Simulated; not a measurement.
SnSb: pressure and energy less free atoms against volume per atom

All results are calculated. Periodic Kohn-Sham DFT of a crystal at fixed atoms; pressure and stress are positive in compression; the energy is the free energy less that of spherical unpolarised free atoms; site moments are those in the method's own spheres, positive along +z.

Cell of the first row (space group Fm-3m, No. 225):
```
CELL_PARAMETERS angstrom
0.00000 3.00240 3.00240
3.00240 0.00000 3.00240
3.00240 3.00240 0.00000
ATOMIC_POSITIONS crystal
Sn 0.00000 0.00000 0.00000
Sb 0.50000 0.50000 0.50000
```

Settings of every row: method all-electron LAPW; functional LDA; relativity scalar; k mesh 9x9x9; filling fermi-dirac; smearing width 0.03 eV; basis error target 1 meV/atom; nucleus gaussian.

Atom start moment: 0 on all atoms.

Limits: no spin-orbit coupling on heavy atoms.

| row | volume per atom (Å³) | pressure (GPa) | energy less free atoms (eV/atom) |
| --- | --- | --- | --- |
| 1 | 27.066 | ? | ? |
| 2 | 27.642 | -0.204 | -4.6601 |
| 3 | 28.217 | -1.385 | -4.6572 |
| 4 | 28.505 | -1.934 | -4.6542 |
| 5 | 28.793 | -2.454 | -4.6502 |
| 6 | 29.081 | -2.944 | -4.6454 |
| 7 | 29.369 | -3.405 | -4.6396 |
| 8 | 29.945 | -4.247 | -4.6259 |
| 9 | 30.521 | -4.989 | -4.6092 |

Question: what pressure and energy less free atoms should row 1 give?

Worked fit of pressure. Take u = (V_r/V)^(2/3) − 1 with V_r = 28.937 Å³ an atom, which is twice the finite (Eulerian) strain; such expansions in the strain, on which the Birch-Murnaghan equation of state is built, carry the rest volume and the bulk modulus. The shown rows have u = 0.03099, 0.01694, 0.01008, 0.00333, -0.0033, -0.00983, -0.02257, -0.03491. Least squares give pressure = −2.7015 + 73.849 × u + 227.85 × u² − 316 × u³ GPa; a parabola predicts inner rows, each left out in turn, worse (root mean square 0.0032 against 0.0019 GPa). The rows lie off it by 0.000, 0.002, 0.000, -0.001, -0.001, 0.000, 0.002, -0.001. The withheld row has u = 0.04557, so the fit gives −2.7015 + 73.849 × (0.04557) + 227.85 × (0.04557)² − 316 × (0.04557)³ = 1.107 GPa.

The calculation gave 1.088 GPa. The fit lies 0.019 GPa (1.7 % of the value, 0.31 % of the column's range) above it; its largest miss of a shown row is 0.002 GPa. This row lies beyond the range of the fit.

Worked fit of energy less free atoms. Take u = (V_r/V)^(2/3) − 1 with V_r = 28.937 Å³ an atom, which is twice the finite (Eulerian) strain; such expansions in the strain, on which the Birch-Murnaghan equation of state is built, carry the rest volume and the bulk modulus. The shown rows have u = 0.03099, 0.01694, 0.01008, 0.00333, -0.0033, -0.00983, -0.02257, -0.03491. Least squares give energy less free atoms = −4.6479 − 0.7305 × u + 10.843 × u² eV/atom; a straight line predicts inner rows, each left out in turn, worse (root mean square 0.0035 against 5e-05 eV/atom). The rows lie off it by 0.0000, 0.0000, 0.0000, 0.0000, 0.0000, 0.0001, 0.0000, 0.0000. The withheld row has u = 0.04557, so the fit gives −4.6479 − 0.7305 × (0.04557) + 10.843 × (0.04557)² = -4.6587 eV/atom.

The calculation gave -4.6585 eV/atom. The fit lies 0.0002 eV/atom (0.39 % of the column's range) below it; its largest miss of a shown row is 0.0001 eV/atom. This row lies beyond the range of the fit.

Timing: 9 timed runs behind this (inputs of 2 atoms) took 13 to 16 s of wall time each (median 14 s), on one thread of Arm Neoverse V2. Launch command of the longest: `dft run input.yaml --threads 1 --pin off --max-ram 3072MiB --backend cpu --events-out ev --progress --plain --runs-dir out`. The hosts were shared, so the times are rough. The program was a development build.
